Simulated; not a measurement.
## CsO

Computed with an electronic-structure code (plane waves, PAW, 420 eV cutoff): PBEsol, scalar-relativistic, no spin polarisation, 8×8×8 k-mesh, Gaussian smearing of 0.05 eV. The datasets are the program's generated set soft_2.

```
Cs O
1.0
    -2.13585    3.18233    3.71961
     2.13585   -3.18233    3.71961
     2.13585    3.18233   -3.71961
Cs O
2 2
Direct
  0.25472 0.25472 0.00000
  0.74528 0.74528 0.00000
  0.61646 0.00000 0.61646
  0.38354 0.00000 0.38354
```

The chain of runs began from a cell as deposited in COD, expanded in volume.

The cell has space group Immm (read at 0.01 Å). In it the stress is -0.01, -0.03, -0.01, 0.00, 0.00, 0.00 GPa and the largest force component 0.001 eV/Å. Each change below starts from this cell, without further relaxation. Stress is in GPa, positive in compression, in the order xx, yy, zz, yz, xz, xy; energies are counted from the cell above.

Problem. What happens when atom 1 (Cs) is moved by 0.20 Å along z?

Solution. The energy changes by 66.8 meV per cell, and the force on it along the shift is -0.710 eV/Å (−F/u = 3.55 eV/Å²). Stress: 1.54, 0.06, 1.89, 0.00, 0.00, 0.00. The gap on the mesh goes from 1.73 eV to 1.84 eV.
| atom | Fx (eV/Å) | Fy | Fz |
| --- | --- | --- | --- |
| Cs1 | 0.000 | 0.000 | -0.710 |
| Cs2 | 0.000 | 0.000 | 0.317 |
| O3 | 0.000 | 0.031 | 0.197 |
| O4 | 0.000 | -0.031 | 0.197 |
In a harmonic crystal the energy would rise by −½F·u = ½ × 3.55 × 0.20² eV = 71.0 meV, close to the run's value; the rest is anharmonic or numerical.

Problem. What stress follows from an engineering strain of -1 % in xx, atoms carried along?

Solution. 0.48, 0.15, 0.27, 0.00, 0.00, 0.00 GPa; the energy changes by 1.5 meV per cell. The gap on the mesh goes from 1.73 eV to 1.77 eV.
```tsv
atom	Fx (eV/Å)	Fy	Fz
Cs1	0.000	0.000	-0.036
Cs2	0.000	0.000	0.036
O3	0.000	-0.005	0.000
O4	0.000	0.005	0.000
```
The change of the stress over the strain gives a clamped-atom stiffness of about 49 GPa for this component, a secant value that lies under the elastic constant in tension and over it in compression, by several per cent for each per cent of strain.
In a harmonic crystal the energy would rise by V(½Cε² − σ₀ε), with σ₀ the stress of the unstrained cell, = 1.5 meV, which matches.

Semilocal functionals underestimate band gaps, commonly by a third or more. Scalar-relativistic only: spin–orbit splittings of the heavy atoms' levels are missing.

The short O–O pairs identify this compound as a peroxide, Cs⁺ with O₂²⁻, and a gap of 1.73 eV fits the textbook picture of filled oxygen π* levels. The mechanical response follows from how the ions pack. Moving Cs1 along z presses it against peroxide oxygens whose contacts lie mainly in the xz plane, while the contacts it stretches lie in the yz plane. Stress therefore builds up in xx and zz (1.54 and 1.89 GPa) but hardly in yy (0.06 GPa). Compression along x loads the same short contacts, which explains why zz responds more than yy and why Cs1 is pushed back along z. The sizeable force on Cs2 in the displacement run probably also reflects direct Cs–Cs repulsion along z. Both distortions raise the energy, but they sample only two directions and don't establish dynamical stability; letting the Cs ions follow their forces under strain would lower the xx stiffness.

Run times: 3 timed runs behind this (PBEsol single point; inputs of 4 atoms) took 4.9 to 25 s of wall time each, on 4 threads (processor not recorded). The program was a development build.
